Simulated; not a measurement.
The system is VSe2.

```
Se V
1.0
     3.35500    0.00000    0.00000
    -1.67750    2.90552    0.00000
     0.00000    0.00000    6.13400
Se V
2 1
Direct
  0.66667 0.33333 0.75000
  0.33333 0.66667 0.25000
  0.00000 0.00000 0.00000
```

Base run:

```yaml
Program: an electronic-structure code
Functional: PBE
Potentials_or_basis: built-in PAW
Cutoff: "420 eV (not typed: the program's choice for these potentials)"
k_mesh: 8 × 8 × 4
Occupations: fermi-dirac, width 0.05 eV
Spin: collinear spin, ferromagnetic start
Starting_moments: "[0.0, 0.0, 2.5] μB"
Fixed_moment: 2.5 μB
```

Its results: pressure 7.9 GPa; site moments Se +0.18; V +1.58 μB; largest force 0.804 eV/Å.

Task: The run is repeated on the same cell with these changes: fixed moment from 2.5 μB to 4 μB; moments at the start from [0.0, 0.0, 2.5] to [0.0, 0.0, 4.0]. What comes out?

Result: Pressure 14.4 GPa; site moments Se +0.43; V +2.13 μB; largest force 1.556 eV/Å.

Caveats: this functional lacks dispersion, which binds the layers, so the pressure and a relaxed spacing across them are unreliable; the total moment is fixed, so each spin has its own Fermi level; the thresholds are loose for stress; forces of over 1 eV/Å show positions far from the minimum, so gaps and moduli don't describe the material at rest (some runs).

Timing: of two timed runs behind this (PBE single point; inputs of 3 atoms), the shorter needed 5 s of wall time and the longer 5.1 s, on 2 threads of Arm Neoverse V1. Launch command: `dft run input.yaml --threads 2 --pin off --max-ram 5632MiB --backend cpu --events-out ev --progress --plain --runs-dir out`. The hosts were shared, and the program was a development build.
